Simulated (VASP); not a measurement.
# SiO2 (P3_121) in VASP: notebook

Runs on SiO2. Level: PBE. Tasks: single point, relaxation of cell and atoms.

Program: VASP 6.6.1. These are calculated values, not measurements. Logs are shortened: lines on timing, memory, paths and dates and some standing lists are left out, and cuts for length are marked.

## Step 1: The structure

It takes space group P3_121 (No. 152, trigonal). The conventional cell has a = 4.974 Å, b = 4.974 Å, c = 5.480 Å, α = 90.00°, β = 90.00°, γ = 120.00°. Si (site symmetry 2) has 4 O at 1.63 Å as nearest neighbours. O (site symmetry 1) has 2 Si at 1.63 Å as nearest neighbours.

The cell comes from a database or a generator and needn't be the stable form of this composition.

## Step 2: Single point, PBE

Contents of INCAR:

```
ALGO = Normal
EDIFF = 1E-7
ENCUT = 520
GGA = PE
ISIF = 2
ISMEAR = 0
LASPH = True
LCHARG = False
LREAL = False
LWAVE = False
NBANDS = 34
NELM = 100
PREC = Accurate
SIGMA = 0.1
```

Contents of KPOINTS:

```
k-points
0
Gamma
  6 6 4
```

Contents of POSCAR:

```
SiO2
1.0
    4.9738876677     -0.0000000029      0.0000000000
   -2.4869438313      4.3075130773      0.0000000000
    0.0000000000      0.0000000000      5.4796199705
Si O
3 6
Direct
    0.5290284576      0.5290284576      0.0000000000
    0.0000000000      0.4709715424      0.6666666667
    0.4709715424      0.0000000000      0.3333333333
    0.2669322089      0.4140807775      0.7858959966
    0.5859192225      0.8528514314      0.1192293299
    0.1471485686      0.7330677911      0.4525626633
    0.4140807775      0.2669322089      0.2141040034
    0.7330677911      0.1471485686      0.5474373367
    0.8528514314      0.5859192225      0.8807706701
```

Potentials or basis: VASP PAW PBE potentials, release 64 (Si, O).

On the command line:

```console
$ cat potpaw_PBE.64/Si/POTCAR potpaw_PBE.64/O/POTCAR > POTCAR
$ mpirun -np 1 vasp_std > vasp.out
```

OUTCAR:

```text
EDIFF = 1E-7
   ENCUT = 520
   GGA = PE
   ISIF = 2
   ISMEAR = 0
   LASPH = True
   LREAL = False
   NELM = 100
   PREC = Accurate

 ion  position               nearest neighbor table
   1  0.529  0.529  0.000-   9 1.63   5 1.63   4 1.63   7 1.63   2 3.10   2 3.10   3 3.10   3 3.10

   2  0.000  0.471  0.667-   4 1.63   8 1.63   9 1.63   6 1.63   1 3.10   1 3.10   3 3.10   3 3.10

   3  0.471  0.000  0.333-   7 1.63   6 1.63   5 1.63   8 1.63   1 3.10   1 3.10   2 3.10   2 3.10

   4  0.267  0.414  0.786-   2 1.63   1 1.63
   5  0.586  0.853  0.119-   1 1.63   3 1.63
   6  0.147  0.733  0.453-   3 1.63   2 1.63
   7  0.414  0.267  0.214-   3 1.63   1 1.63
   8  0.733  0.147  0.547-   2 1.63   3 1.63
   9  0.853  0.586  0.881-   1 1.63   2 1.63

  LATTYP: Found a hexagonal cell.
 ALAT       =     4.9738876677
 C/A-ratio  =     1.1016774677

  Lattice vectors:

 A1 = (   4.9738876677,  -0.0000000029,   0.0000000000)
 A2 = (  -2.4869438313,   4.3075130773,   0.0000000000)
 A3 = (   0.0000000000,   0.0000000000,   5.4796199705)

Analysis of symmetry for initial positions (statically):
=====================================================================
 Subroutine PRICEL returns:
 Original cell was already a primitive cell.

 Routine SETGRP: Setting up the symmetry group for a
 hexagonal supercell.

 Subroutine GETGRP returns: Found  6 space group operations
 (whereof  2 operations were pure point group operations)
 out of a pool of 24 trial point group operations.

The static configuration has the point symmetry C_2 .
 The point group associated with its full space group is D_3 .

Analysis of symmetry for dynamics (positions and initial velocities):
=====================================================================
 Subroutine PRICEL returns:
 Original cell was already a primitive cell.

 Routine SETGRP: Setting up the symmetry group for a
 hexagonal supercell.

 Subroutine GETGRP returns: Found  6 space group operations
 (whereof  2 operations were pure point group operations)
 out of a pool of 24 trial point group operations.

The dynamic configuration has the point symmetry C_2 .
 The point group associated with its full space group is D_3 .

 Subroutine INISYM returns: Found  6 space group operations
 (whereof  2 operations are pure point group operations),
 and found     1 'primitive' translations

----------------------------------------------------------------------------------------

                                     Primitive cell

  volume of cell :     117.4013

  direct lattice vectors                    reciprocal lattice vectors
     4.973887668 -0.000000003  0.000000000     0.201049977  0.116076258  0.000000000
    -2.486943831  4.307513077  0.000000000     0.000000000  0.232152516  0.000000000
     0.000000000  0.000000000  5.479619970     0.000000000  0.000000000  0.182494408

  length of vectors
     4.973887668  4.973887668  5.479619970     0.232152516  0.232152516  0.182494408

  position of ions in fractional coordinates (direct lattice)
     0.529028458  0.529028458  0.000000000
     1.000000000  0.470971542  0.666666667
     0.470971542  0.000000000  0.333333333
     0.266932209  0.414080777  0.785895997
     0.585919223  0.852851431  0.119229330
     0.147148569  0.733067791  0.452562663
     0.414080777  0.266932209  0.214104003
     0.733067791  0.147148569  0.547437337
     0.852851431  0.585919223  0.880770670

  ion indices of the primitive-cell ions
   primitive index   ion index
                 1           1
                 2           2
                 3           3
                 4           4
                 5           5
                 6           6
                 7           7
                 8           8
                 9           9

----------------------------------------------------------------------------------------

 KPOINTS: k-points

Automatic generation of k-mesh.
 Grid dimensions read from file:
 generate k-points for:    6    6    4

 Generating k-lattice:

  Cartesian coordinates                     Fractional coordinates (reciprocal lattice)
     0.033508329  0.019346043  0.000000000     0.166666667 -0.000000000  0.000000000
     0.000000000  0.038692086  0.000000000    -0.000000000  0.166666667  0.000000000
     0.000000000  0.000000000  0.045623602     0.000000000  0.000000000  0.250000000

  Length of vectors
     0.038692086  0.038692086  0.045623602

  Shift w.r.t. Gamma in fractional coordinates (k-lattice)
     0.000000000  0.000000000  0.000000000

 Subroutine IBZKPT returns following result:
 ===========================================

 Found     24 irreducible k-points:

 Following reciprocal coordinates:
            Coordinates               Weight
  0.000000  0.000000  0.000000      1.000000
  0.166667  0.000000  0.000000      6.000000
  0.333333 -0.000000  0.000000      6.000000
  0.500000 -0.000000  0.000000      3.000000
  0.166667  0.166667  0.000000      6.000000
  0.333333  0.166667  0.000000     12.000000
[... 16 lines left out ...]
  0.333333  0.166667  0.500000     12.000000
  0.333333  0.333333  0.500000      2.000000
   k-points           NKPTS =     24   k-points in BZ     NKDIM =     24   number of bands    NBANDS=     34
   number of dos      NEDOS =    301   number of ions     NIONS =      9
   total plane-waves  NPLWV =  67200
   dimension x,y,z NGX =    40 NGY =   40 NGZ =   42
   dimension x,y,z NGXF=    80 NGYF=   80 NGZF=   84
   ions per type =               3   6
   NGX,Y,Z   is equivalent  to a cutoff of  13.37, 13.37, 12.74 a.u.
   NGXF,Y,Z  is equivalent  to a cutoff of  26.74, 26.74, 25.48 a.u.
 SYSTEM =  unknown system
   PREC   = accura    normal or accurate (medium, high low for compatibility)
   ISTART =      0    job   : 0-new  1-cont  2-samecut
   ICHARG =      2    charge: 1-file 2-atom 10-const
   ISPIN  =      1    spin polarized calculation?
   LNONCOLLINEAR =      F non collinear calculations
   LSORBIT =      F    spin-orbit coupling
   LASPH  =      T    aspherical Exc in radial PAW
   ENCUT  =  520.0 eV  38.22 Ry    6.18 a.u.   9.25  9.25 10.19*2*pi/ulx,y,z
   NELM   =    100;   NELMIN=  2; NELMDL= -5     # of ELM steps
   EDIFF  = 0.1E-06   stopping-criterion for ELM
   LREAL  =      F    real-space projection
   EDIFFG = 0.1E-05   stopping-criterion for IOM
   NSW    =      0    number of steps for IOM
   IBRION =     -1    ionic relax: 0-MD 1-quasi-New 2-CG
   NFREE  =      0    steps in history (QN), initial steepest desc. (CG)
   ISIF   =      2    stress and relaxation
   ISYM   =      2    0-nonsym 1-usesym 2-fastsym
   POTIM  = 0.5000    time-step for ionic-motion
   TEBEG  =    0.0;   TEEND  =   0.0 temperature during run
   PSTRESS=    0.0 pullay stress
   NELECT =      48.0000    total number of electrons
   NUPDOWN=      -1.0000    fix difference up-down
   EMIN   =  10.00;   EMAX   =-10.00  energy-range for DOS
   EFERMI =   0.00;   METHOD = LEGACY
   ISMEAR =     0;   SIGMA  =   0.10  broadening in eV -4-tet -1-fermi 0-gaus
   EFERMI_NEDOS =   21; number of points for ismear=-14 and -15
   IALGO  =     38    algorithm
   IMIX   =      4    mixing-type and parameters
     AMIX     =   0.40;   BMIX     =  1.00
     AMIX_MAG =   1.60;   BMIX_MAG =  1.00
  volume/ion in A,a.u.               =      13.04        88.03
  Fermi-wavevector in a.u.,A,eV,Ry     =   1.215060  2.296130 20.087230  1.476370
  Thomas-Fermi vector in A             =   2.350459
   LORBIT       =      0    0 simple, 1 ext, 2 COOP (PROOUT), +10 PAW based schemes
   GGA     = PE    functional components
   LHFCALC =     F    Hartree Fock is set to
   AEXX    =    0.0000 exact exchange contribution
   IVDW    =     0    specifies the selected vdW correction
   LEPSILON=     F    determine dielectric tensor
   LRPA    =     F    only Hartree local field effects (RPA)
 non-spin polarized calculation
 Gauss-broadening in eV      SIGMA  =   0.10
  energy-cutoff  :      520.00
  volume of cell :      117.40
 maximum number of plane-waves:      3182
 NGX is ok and might be reduce to    40
   NGX = 19   NGY = 19   NGZ = 21

 number of electron      48.0000010 magnetization

 Free energy of the ion-electron system (eV)
  ---------------------------------------------------
  ext. energy  EPLUGINS =         0.00000000
  ---------------------------------------------------
  free energy    TOTEN  =       -71.13020551 eV

  energy without entropy =      -71.13020551  energy(sigma->0) =      -71.13020551

 E-fermi :   1.2860     XC(G=0):  -9.0427

 val. band max:        0.8191031751   @ k =   0.3333   0.3333   0.0000
 cond. band min:       6.5453599297   @ k =   0.0000   0.0000   0.0000
 fundamental gap:      5.7262567545
 Fermi energy:         1.2860447748

 k-point     1 :       0.0000    0.0000    0.0000
  band No.  band energies     occupation
      1     -18.4395      2.00000
      2     -16.9823      2.00000
      3     -16.9823      2.00000
      4     -16.3697      2.00000
      5     -16.3334      2.00000
      6     -16.3334      2.00000
[... 26 lines left out ...]
     33      13.2494      0.00000
     34      13.2508      0.00000

 k-point     2 :       0.1667    0.0000    0.0000
  band No.  band energies     occupation
      1     -18.3618      2.00000
      2     -17.0704      2.00000
      3     -16.9709      2.00000
      4     -16.3911      2.00000
      5     -16.3491      2.00000
      6     -16.3382      2.00000
[... 26 lines left out ...]
     33      12.9829      0.00000
     34      13.1218      0.00000

 k-point     3 :       0.3333   -0.0000    0.0000
  band No.  band energies     occupation
      1     -18.1534      2.00000
      2     -17.3138      2.00000
      3     -16.9463      2.00000
      4     -16.4170      2.00000
      5     -16.3762      2.00000
      6     -16.3544      2.00000
[... 26 lines left out ...]
     33      12.8243      0.00000
     34      13.0221      0.00000

 k-point     4 :       0.5000   -0.0000    0.0000
  band No.  band energies     occupation
      1     -17.9736      2.00000
      2     -17.5158      2.00000
      3     -16.9331      2.00000
      4     -16.4241      2.00000
      5     -16.3888      2.00000
      6     -16.3640      2.00000
[... 26 lines left out ...]
     33      12.4795      0.00000
     34      13.2313      0.00000

 k-point     5 :       0.1667    0.1667    0.0000
  band No.  band energies     occupation
      1     -18.2163      2.00000
      2     -17.2358      2.00000
      3     -16.9591      2.00000
      4     -16.4111      2.00000
      5     -16.3724      2.00000
      6     -16.3467      2.00000
[... 621 lines left out ...]
 k-point    22 :       0.1667    0.1667    0.5000
  band No.  band energies     occupation
      1     -17.9414      2.00000
      2     -17.7625      2.00000
      3     -16.7078      2.00000
      4     -16.4142      2.00000
      5     -16.3659      2.00000
      6     -16.3498      2.00000
[... 26 lines left out ...]
     33      12.4581      0.00000
     34      12.7190      0.00000

 k-point    23 :       0.3333    0.1667    0.5000
  band No.  band energies     occupation
      1     -17.9046      2.00000
      2     -17.5119      2.00000
      3     -17.0215      2.00000
      4     -16.4396      2.00000
      5     -16.3779      2.00000
      6     -16.3683      2.00000
[... 26 lines left out ...]
     33      11.9619      0.00000
     34      12.5518      0.00000

 k-point    24 :       0.3333    0.3333    0.5000
  band No.  band energies     occupation
      1     -17.8858      2.00000
      2     -17.2749      2.00000
      3     -17.2749      2.00000
      4     -16.4467      2.00000
      5     -16.3843      2.00000
      6     -16.3843      2.00000
[... 26 lines left out ...]
     33      12.3000      0.00000
     34      12.3145      0.00000

------------------------ aborting loop because EDIFF is reached ----------------------------------------

  FORCE on cell =-STRESS in cart. coord.  units (eV):
  Direction    XX          YY          ZZ          XY          YZ          ZX
  --------------------------------------------------------------------------------------
  -------------------------------------------------------------------------------------
  Total        0.3321046      0.3321046      0.1545123      0.0000000      0.0000000      0.0000000
  in kB        4.5322361      4.5322361      2.1086306      0.0000000      0.0000000      0.0000000
  external PRESSURE =       3.7243676 kB  Pullay stress =       0.0000000 kB

 VOLUME and BASIS-vectors are now :
 -----------------------------------------------------------------------------
  energy-cutoff  :      520.00
  volume of cell :      117.40
      direct lattice vectors                 reciprocal lattice vectors
     4.973887668 -0.000000003  0.000000000     0.201049977  0.116076258  0.000000000
    -2.486943831  4.307513077  0.000000000     0.000000000  0.232152516  0.000000000
     0.000000000  0.000000000  5.479619970     0.000000000  0.000000000  0.182494408

 POSITION                                       TOTAL-FORCE (eV/Angst)
 -----------------------------------------------------------------------------------
      1.31566      2.27880      0.00000         0.002885      0.004997      0.000000
     -1.17128      2.02872      3.65308         0.002885     -0.004997      0.000000
      2.34256     -0.00000      1.82654        -0.005771      0.000000      0.000000
      0.29790      1.78366      4.30641        -0.014501     -0.018138      0.039213
      0.79330      3.67367      0.65333         0.022958     -0.003489      0.039213
     -1.09120      3.15770      2.47987        -0.008457      0.021627      0.039213
      1.39575      1.14981      1.17321        -0.008457     -0.021627     -0.039213
      3.28025      0.63384      2.99975         0.022958      0.003489     -0.039213
      2.78484      2.52385      4.82629        -0.014501      0.018138     -0.039213
 -----------------------------------------------------------------------------------
    total drift:                               -0.000001     -0.000002      0.000000

  FREE ENERGIE OF THE ION-ELECTRON SYSTEM (eV)
  ---------------------------------------------------
  free  energy   TOTEN  =       -71.1302055113 eV

  energy  without entropy=      -71.1302055113  energy(sigma->0) =      -71.13020551
```

It took 60 s on 1 thread of Intel Xeon Platinum 8488C (Sapphire Rapids), shared host; peak memory 0.27 GiB.

Results:

- Free energy: -71.1302 eV
- Pressure: 0.4 GPa
- Largest force: 0.046 eV/Å
- Band gap on the k mesh: 5.73 eV, indirect (least direct gap 6.03 eV)

Forces in eV/Å, atoms in the order of the input:
```
Si   0.003  0.005  0.000
Si   0.003 -0.005  0.000
Si  -0.006  0.000  0.000
O   -0.015 -0.018  0.039
O    0.023 -0.003  0.039
O   -0.008  0.022  0.039
O   -0.008 -0.022 -0.039
O    0.023  0.003 -0.039
O   -0.015  0.018 -0.039
```

Stress tensor (GPa, compression positive):
```
0.45 0.00 0.00
0.00 0.45 0.00
0.00 0.00 0.21
```

Levels at points of the mesh, in eV from the valence-band top:
| k point | band 22 | band 23 | band 24 | band 25 | band 26 | band 27 |
| --- | --- | --- | --- | --- | --- | --- |
| (0.00, 0.00, 0.00) | -0.67 | -0.30 | -0.30 | 5.73 | 9.08 | 9.08 |
| (0.50, 0.00, 0.00) | -0.76 | -0.26 | -0.04 | 7.93 | 8.70 | 9.43 |
| (0.00, 0.00, 0.50) | -0.21 | -0.21 | -0.09 | 7.66 | 7.66 | 8.89 |
| (0.50, 0.00, 0.50) | -0.82 | -0.58 | -0.19 | 8.45 | 8.98 | 9.47 |

A k mesh can miss the band edges.

## Step 3: Relaxation of cell and atoms, PBE

This run uses another cell than the first one, of 12.63 Å³/atom, 0.968 times its volume.

Contents of INCAR:

```
SYSTEM = SiO2
  PREC = Accurate
  ENCUT = 600
  EDIFF = 1E-6
  ISMEAR = 0
  SIGMA = 0.1
  LREAL = .False.
  LASPH = .True.
  NELM = 100
  ALGO = Fast
  ISIF = 3
  LWAVE = .False.
  LCHARG = .False.
  GGA = PE
  IBRION = 2
  NSW = 60
  EDIFFG = -0.04
```

Contents of KPOINTS:

```
regular mesh
0
Gamma
  6 6 4
  0 0 0
```

Contents of POSCAR:

```
SiO2
1.0
    4.9149661100      0.0000000000      0.0000000000
   -2.4574830500      4.2564854600      0.0000000000
    0.0000000000      0.0000000000      5.4313011200
Si O
3 6
Direct
    0.5310885900      0.5310885900      0.0000000000
    0.0000000000      0.4689114100      0.6666666900
    0.4689114100      0.0000000000      0.3333333400
    0.2692231200      0.4133943000      0.7848910100
    0.5866057300      0.8558288200      0.1182243100
    0.1441711800      0.7307769100      0.4515576400
    0.4133943000      0.2692231200      0.2151090200
    0.7307769100      0.1441711800      0.5484423600
    0.8558288200      0.5866057300      0.8817756800
```

Potentials or basis: VASP PAW PBE potentials, release 64 (Si, O).

On the command line:

```console
$ cat potpaw_PBE.64/Si/POTCAR potpaw_PBE.64/O/POTCAR > POTCAR
$ mpirun -np 1 vasp_std > vasp.out
```

Run time: 10 min. Hardware: 1 thread of Intel Xeon Platinum 8488C (Sapphire Rapids), shared host; peak memory 0.3 GiB.

The run converged. Its results:

| Quantity | Value |
| --- | --- |
| Free energy | -71.1514 eV |
| Relaxed volume | 13.27 Å³/atom |
| Relaxed cell | a = 5.007 Å, b = 5.007 Å, c = 5.502 Å, α = 90.00°, β = 90.00°, γ = 120.00° |
| Space group after relaxing (to 0.05 Å) | P3_121 (No. 152) |
| Energy gained by relaxing | 7.3 meV/atom |
| Ionic steps | 19 |
| Pressure after relaxing | 0.2 GPa |
| Largest force after relaxing | 0.023 eV/Å |
| Band gap on the k mesh | 5.70 eV, indirect (least direct gap 6.03 eV) |

Forces on the atoms (eV/Å):
```
Si   0.001  0.003  0.000
Si   0.001 -0.003  0.000
Si  -0.003  0.000  0.000
O   -0.005  0.021 -0.009
O   -0.016 -0.014 -0.009
O    0.020 -0.006 -0.009
O    0.020  0.006  0.009
O   -0.016  0.014  0.009
O   -0.005 -0.021  0.009
```

The path:
| step | energy change (eV) | largest force (eV/Å) | pressure (GPa) | volume (Å³) |
| --- | --- | --- | --- | --- |
| 1 | 0.0000 | 0.2758 | 5.40 | 113.63 |
| 2 | 0.0506 | 0.4858 | -6.60 | 120.77 |
| 3 | -0.0518 | 0.0594 | 0.01 | 116.53 |
| 4 | -0.0518 | 0.0541 | 0.15 | 116.47 |
| 5 | -0.0528 | 0.0517 | 0.13 | 116.61 |
| 6 | -0.0550 | 0.0625 | 0.08 | 117.02 |
| 7 | -0.0565 | 0.1169 | -0.04 | 117.86 |
| 8 | -0.0570 | 0.0886 | -0.05 | 117.94 |
| 9 | -0.0574 | 0.0662 | -0.06 | 118.05 |
| 10 | -0.0575 | 0.0918 | -0.05 | 118.11 |
| 11 | -0.0579 | 0.0836 | -0.05 | 118.14 |
| 12 | -0.0591 | 0.0588 | -0.05 | 118.23 |
| 13 | -0.0611 | 0.0447 | -0.05 | 118.41 |
| 14 | -0.0627 | 0.0912 | -0.02 | 118.78 |
| 15 | -0.0634 | 0.0860 | 0.07 | 118.88 |
| 16 | -0.0634 | 0.0891 | 0.07 | 118.88 |
| 17 | -0.0642 | 0.0728 | 0.09 | 118.98 |
| 18 | -0.0650 | 0.0470 | 0.13 | 119.14 |
| 19 | -0.0656 | 0.0232 | 0.22 | 119.45 |

Final structure:
```
Si O
1.0
     5.00672    0.00000    0.00000
    -2.50336    4.33595    0.00000
     0.00000    0.00000    5.50232
Si O
3 6
Direct
  0.52490 0.52490 0.00000
  0.00000 0.47510 0.66667
  0.47510 0.00000 0.33333
  0.25773 0.41363 0.79309
  0.58637 0.84410 0.12642
  0.15590 0.74227 0.45975
  0.41363 0.25773 0.20691
  0.74227 0.15590 0.54025
  0.84410 0.58637 0.87358
```

Levels at points of the mesh, in eV from the valence-band top:
```csv
k point,band 22,band 23,band 24,band 25,band 26,band 27
"(0.00, 0.00, 0.00)",-0.52,-0.33,-0.33,5.70,9.10,9.10
"(0.50, 0.00, 0.00)",-0.79,-0.26,-0.02,7.87,8.66,9.44
"(0.00, 0.00, 0.50)",-0.14,-0.14,-0.12,7.61,7.61,8.81
"(0.50, 0.00, 0.50)",-0.77,-0.59,-0.20,8.42,8.98,9.42
```

A k mesh can miss the band edges.

(Continued in part 2 of 2.)
